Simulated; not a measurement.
# Ca (I4/mmm): settings compared

The runs below take Ca through equation of state, elastic constants, with revPBE+d3bjatm, BLYP+D4.

Program: an electronic-structure code. These are calculated values, not measurements. Logs are shortened: lines on timing, memory, paths and dates and some standing lists are left out, and cuts for length are marked.

## (1) Starting point

It takes space group I4/mmm (No. 139, tetragonal). Conventional cell: a = 4.410 Å, b = 4.410 Å, c = 4.392 Å, α = 90.00°, β = 90.00°, γ = 90.00°. Ca (site symmetry 4/mmm) is surrounded by 8 Ca at 3.81 Å.

This isn't the form of Ca at room conditions, which is fcc.

## (2) Equation of state, revPBE+d3bjatm

run.py

```python
import json

import ase.io
import numpy as np
from ase.calculators.calculator import CalculationFailed, Calculator
from ase.stress import full_3x3_to_voigt_6_stress
from ase.units import GPa
from ase.eos import EquationOfState

import dft as az

class DftCalculator(Calculator):
    implemented_properties = ["energy", "free_energy", "forces", "stress", "magmom"]

    def calculate(self, atoms, properties, system_changes):
        super().calculate(atoms, properties, system_changes)
        structure = atoms.copy()
        structure.set_constraint()
        structure.set_momenta(None)
        structure.set_masses(None)
        outcome = (
            az.Crystal.from_ase(structure)
            .calculation()
            .basis(cutoff=349.6663132609458, xc_grid=2)
            .kpoints(9, 9, 9)
            .functional("revpbe", dispersion="d3bjatm")
            .pseudopotentials(kind="nc", source="spms")
            .scf(tolerance=2e-10)
            .occupations(method="fermi_dirac", width=0.05)
            .forces()
            .stress()
            .run(threads=2)
        )
        if not outcome.report["converged"]:
            raise CalculationFailed("SCF not converged")
        report = outcome.report
        self.results = {
            "free_energy": report["lagrangian_ev"],
            "energy": report["lagrangian_ev"],
            "forces": np.array(report["forces_ev_ang"]),
            "stress": -GPa * full_3x3_to_voigt_6_stress(report["stress_gpa"]),
            "magmom": report["magnetization_mub"],
        }

np.set_printoptions(precision=5, suppress=True, linewidth=110)
atoms = ase.io.read("Ca.xyz")
atoms.calc = DftCalculator()
cell = atoms.cell.copy()
volumes, energies = [], []
for x in (0.94, 0.96, 0.98, 1.0, 1.02, 1.04, 1.06):
    atoms.set_cell(cell * x ** (1 / 3), scale_atoms=True)
    volumes.append(atoms.get_volume() / len(atoms))
    energies.append(atoms.get_potential_energy() / len(atoms))
    print(f"x {x:.2f}  V = {volumes[-1]:.4f} A^3/atom  E = {energies[-1]:.6f} eV/atom  P = {-atoms.get_stress()[:3].mean() / GPa:.3f} GPa")
v0, e0, b0 = EquationOfState(volumes, energies, eos="birchmurnaghan").fit()
print(f"V0 = {v0:.4f} A^3/atom, E0 = {e0:.6f} eV/atom, B0 = {b0 / GPa:.2f} GPa")
```

Ca.xyz

```xyz
1
Lattice="-2.2052049036 2.2052049036 2.1961148100 2.2052049036 -2.2052049036 2.1961148100 2.2052049036 2.2052049036 -2.1961148100" Properties=species:S:1:pos:R:3 pbc="T T T"
Ca     0.0000000000      0.0000000000      2.1961148100
```

Potentials or basis: SPMS NC.

Run with:

```console
> python run.py
```

Output:

```text
DeckWarning: basis.ecutwfc = 349.6663132609458 eV is below the records' recommended 435.382179935808 eV, and the density's cutoff is lower with it unless basis.ecutrho_ratio is high enough to keep the records' density cutoff: compare with a run at a higher cutoff
DeckWarning: output.stress: scf.convergence.dr2_threshold = 2e-10 eV is looser than the 1e-10 eV advised for a printed stress (1e-10 eV for each atom of the cell: 1). What an SCF threshold leaves in a stress goes as its square root, and in the free energy as the threshold itself, and one threshold admits the most on a small cell: of the crystals measured, under no hybrid functional and no lock of the moments, on runs that ended w [...]
PlacementWarning: RAYON_NUM_THREADS=2 ignored (pool sized by the plan → 2); use plan(threads=…)
x 0.94  V = 40.1551 A^3/atom  E = -1056.774323 eV/atom  P = 0.018 GPa
x 0.96  V = 41.0095 A^3/atom  E = -1056.773494 eV/atom  P = -0.305 GPa
x 0.98  V = 41.8638 A^3/atom  E = -1056.770799 eV/atom  P = -0.616 GPa
x 1.00  V = 42.7182 A^3/atom  E = -1056.767184 eV/atom  P = -0.911 GPa
x 1.02  V = 43.5726 A^3/atom  E = -1056.761410 eV/atom  P = -1.180 GPa
x 1.04  V = 44.4269 A^3/atom  E = -1056.754368 eV/atom  P = -1.439 GPa
x 1.06  V = 45.2813 A^3/atom  E = -1056.746185 eV/atom  P = -1.685 GPa
UserWarning: The minimum volume of your fit is not in your volumes.  You may not have a minimum in your dataset!
V0 = 40.1252 A^3/atom, E0 = -1056.774321 eV/atom, B0 = 14.48 GPa
```

engine_input.yaml:

```text
crystal:
  lattice:
    - [-2.1601880904379986, 2.1601880904379986, 2.1512835610205148]
    - [2.1601880904379986, -2.1601880904379986, 2.1512835610205148]
    - [2.1601880904379986, 2.1601880904379986, -2.1512835610205148]
  atoms:
    - { symbol: Ca, position: [0.5, 0.5, 0.0] }
basis:
  ecutwfc: 349.6663132609458
  xc_grid: 2
kpoints:
  mp_grid:
    grid: [9, 9, 9]
hamiltonian:
  xc: revpbe
  dispersion: d3bjatm
  pseudopotentials:
    kind: nc
    source: spms
scf:
  convergence:
    dr2_threshold: 2.0e-10
  occupations:
    method: fermi_dirac
    width: 0.05
output:
  forces: true
  stress: true
```

Wall time 5.3 s (2 threads of Arm Neoverse V1, shared host); peak memory 0.37 GiB.

The run converged, but some of its settings lie outside the range that counts as converged (typed here: hamiltonian.dispersion = d3bjatm; hamiltonian.xc = revpbe; basis.ecutwfc = 25.7 Ry), so its numbers aren't taken as properties of the crystal.

What came out:

- Equilibrium volume: 40.13 Å³/atom (rough: see the caveat)
- Bulk modulus at fixed shape and positions: 14.6 GPa (rough)

Caveat: the fit is doubtful: noisy points or a state that changes with volume; the minimum lies near or beyond the end of the volumes run; the cell was scaled at fixed shape and fractional positions, which overstates the stiffness of a crystal with free parameters, most of all of layers and chains; the potentials were made for another functional, which shifts forces and pressure; the cutoff lies under the one recommended for these potentials; the thresholds are loose for stress.

## (3) Elastic constants, BLYP+D4

run.py

```python
import json

import ase.io
import numpy as np
import spglib
from ase.calculators.calculator import CalculationFailed, Calculator
from ase.stress import full_3x3_to_voigt_6_stress
from ase.units import GPa

import dft as az

class DftCalculator(Calculator):
    implemented_properties = ["energy", "free_energy", "forces", "stress", "magmom"]

    def calculate(self, atoms, properties, system_changes):
        super().calculate(atoms, properties, system_changes)
        structure = atoms.copy()
        structure.set_constraint()
        structure.set_momenta(None)
        structure.set_masses(None)
        outcome = (
            az.Crystal.from_ase(structure)
            .calculation()
            .basis(xc_grid=2)
            .kpoints(7, 7, 7)
            .functional("blyp", dispersion="d4")
            .pseudopotentials(kind="paw", partial_waves="polarizable")
            .scf(tolerance=2e-10, lower_state_search="off")
            .occupations(method="methfessel_paxton", width=0.1)
            .forces()
            .stress()
            .run(threads=2)
        )
        if not outcome.report["converged"]:
            raise CalculationFailed("SCF not converged")
        report = outcome.report
        self.results = {
            "free_energy": report["lagrangian_ev"],
            "energy": report["lagrangian_ev"],
            "forces": np.array(report["forces_ev_ang"]),
            "stress": -GPa * full_3x3_to_voigt_6_stress(report["stress_gpa"]),
            "magmom": report["magnetization_mub"],
        }

np.set_printoptions(precision=5, suppress=True, linewidth=110)
atoms = ase.io.read("Ca.cif")
cell, frac, numbers = spglib.find_primitive((atoms.cell[:], atoms.get_scaled_positions(), atoms.numbers), symprec=1e-5)
atoms = ase.Atoms(numbers, cell=cell, scaled_positions=frac, pbc=True)
atoms.calc = DftCalculator()
cell = atoms.cell[:].copy()
pairs = [(0, 0), (1, 1), (2, 2), (1, 2), (0, 2), (0, 1)]
C = np.zeros((6, 6))
for j, (a, b) in enumerate(pairs):
    stress = []
    for e in (0.005, -0.005):
        strain = np.eye(3)
        strain[a, b] += e if a == b else e / 2
        strain[b, a] = strain[a, b]
        atoms.set_cell(cell @ strain, scale_atoms=True)
        stress.append(atoms.get_stress())
    C[:, j] = (stress[0] - stress[1]) / (2 * 0.005) / GPa
print("clamped-ion stress-strain coefficients (GPa, Voigt)", C.round(1), sep="\n")
print(f"Voigt bulk modulus {(C[:3, :3].sum()) / 9:.1f} GPa")
json.dump({"C": C.tolist()}, open("results.json", "w"))
```

Ca.cif

```cif
data_Ca
_cell_length_a 4.41040981
_cell_length_b 4.41040981
_cell_length_c 4.39222962
_cell_angle_alpha 90.00000000
_cell_angle_beta 90.00000000
_cell_angle_gamma 90.00000000
_space_group_name_H-M_alt 'I4/mmm'
_space_group_name_Hall '-I 4 2'
_space_group_IT_number 139
loop_
_space_group_symop_operation_xyz
'x,y,z'
'-x,-y,-z'
'-y,x,z'
'y,-x,-z'
'-x,-y,z'
'x,y,-z'
'y,-x,z'
'-y,x,-z'
'x,-y,-z'
'-x,y,z'
'-y,-x,-z'
'y,x,z'
'-x,y,-z'
'x,-y,z'
'y,x,-z'
'-y,-x,z'
'x+1/2,y+1/2,z+1/2'
'-x+1/2,-y+1/2,-z+1/2'
'-y+1/2,x+1/2,z+1/2'
'y+1/2,-x+1/2,-z+1/2'
'-x+1/2,-y+1/2,z+1/2'
'x+1/2,y+1/2,-z+1/2'
'y+1/2,-x+1/2,z+1/2'
'-y+1/2,x+1/2,-z+1/2'
'x+1/2,-y+1/2,-z+1/2'
'-x+1/2,y+1/2,z+1/2'
'-y+1/2,-x+1/2,-z+1/2'
'y+1/2,x+1/2,z+1/2'
'-x+1/2,y+1/2,-z+1/2'
'x+1/2,-y+1/2,z+1/2'
'y+1/2,x+1/2,-z+1/2'
'-y+1/2,-x+1/2,z+1/2'
loop_
_atom_site_label
_atom_site_type_symbol
_atom_site_symmetry_multiplicity
_atom_site_Wyckoff_symbol
_atom_site_fract_x
_atom_site_fract_y
_atom_site_fract_z
_atom_site_occupancy
Ca1 Ca 2 b 0.0000000000 0.0000000000 0.5000000000 1
```

Potentials or basis: built-in PAW polarizable.

Run with:

```console
> python run.py
```

Wall time 12 s (2 threads of Arm Neoverse V1, shared host); peak memory 0.44 GiB.

The run converged. Its results:

```yaml
Voigt_bulk_modulus: 12 GPa
```

Elastic tensor in Voigt notation (GPa, in the Cartesian axes of the cell as first typed):
```
-1 18 19  0  0  0
18 -1 19  0  0  0
19 19 -3  0  0  0
 0  0  0  4  0  0
 0  0  0  0  4  0
 0  0  0  0  0  2
```

Caveat: the potentials were made for another functional, which shifts forces and pressure; the elastic tensor has a negative eigenvalue, so either the cell is unstable as it stands or the mesh is too thin; the thresholds are loose for stress.
